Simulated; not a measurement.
As2Ru: course of a relaxation

Level of theory: DFT PBEsol, scalar-relativistic, plane waves, PAW. Settings: 420 eV cutoff, 8×6×12 k-mesh, Gaussian smearing of 0.02 eV, no spin polarisation.

What was changed in Sb2Ru: Sb → As on all its sites, cell and atoms relaxed.

Command:

```bash
dft run input.yaml --threads 1 --pin off --max-ram 2560MiB --backend cpu --events-out ev --progress --plain --runs-dir out
```

Input:

```yaml
crystal:
  lattice:
    - [5.4256632945, 0.0, 0.0]
    - [0.0, 6.1682892243, 0.0]
    - [0.0, 0.0, 2.9647843985]
  atoms:
    - { symbol: As, position: [0.1707104771, 0.3647936782, 0.0] }
    - { symbol: As, position: [0.8292895229, 0.6352063218, 0.0] }
    - { symbol: As, position: [0.6707104771, 0.1352063218, 0.5] }
    - { symbol: As, position: [0.3292895229, 0.8647936782, 0.5] }
    - { symbol: Ru, position: [0.0, 0.0, 0.0] }
    - { symbol: Ru, position: [0.5, 0.5, 0.5] }
basis:
  ecutwfc: 420
kpoints:
  mp_grid: { grid: [8, 6, 12] }
hamiltonian:
  xc: pbesol
scf:
  occupations: { method: gaussian, width: 0.02 }
output:
  forces: true
  stress: true
  eigenvalues: true
relax:
  adjacent_minimum: "off"
  f_tol: 0.01
  max_steps: 60
  cell: { stress_tol: 0.1 }
```

F is the free energy. Steps run on the plane waves of an earlier cell, but the last one, and at times one on the way, on a freshly chosen basis, so a repeated geometry can differ a little in energy.

Steps:

```json
{"step": "1", "F − F(1) (eV)": "0.0000", "largest force component (eV/Å)": "0.016", "V (Å³/atom)": "16.537", "P (GPa)": "0.03"}
{"step": "2", "F − F(1) (eV)": "0.0001", "largest force component (eV/Å)": "0.009", "V (Å³/atom)": "16.546", "P (GPa)": "-0.05"}
{"step": "3", "F − F(1) (eV)": "0.0000", "largest force component (eV/Å)": "0.002", "V (Å³/atom)": "16.540", "P (GPa)": "0.00"}
{"step": "4", "F − F(1) (eV)": "-0.0001", "largest force component (eV/Å)": "0.002", "V (Å³/atom)": "16.540", "P (GPa)": "0.00"}
```

Relaxed structure:

```
CELL_PARAMETERS angstrom
5.42683 0.00000 0.00000
0.00000 6.16639 0.00000
0.00000 0.00000 2.96560
ATOMIC_POSITIONS crystal
As 0.17069 0.36496 0.00000
As 0.82931 0.63504 0.00000
As 0.67069 0.13504 0.50000
As 0.32931 0.86496 0.50000
Ru 0.00000 0.00000 0.00000
Ru 0.50000 0.50000 0.50000
```

Symmetry: Pnnm, No. 58, orthorhombic system. Conventional cell: a = 5.427 Å, b = 6.166 Å, c = 2.966 Å, α = 90.00°, β = 90.00°, γ = 90.00°. As (site symmetry m) is surrounded by 3 Ru at 2.43 to 2.47 Å and 1 As at 2.49 Å. Ru (site symmetry 2/m) has 6 As at 2.43 to 2.47 Å as nearest neighbours.

The run converged. Time: 2.4 min on 1 thread of Intel(R) Xeon(R) Platinum 8259CL CPU @ 2.50GHz (Skylake/Cascade Lake), on a shared host, peak memory 0.85 GiB.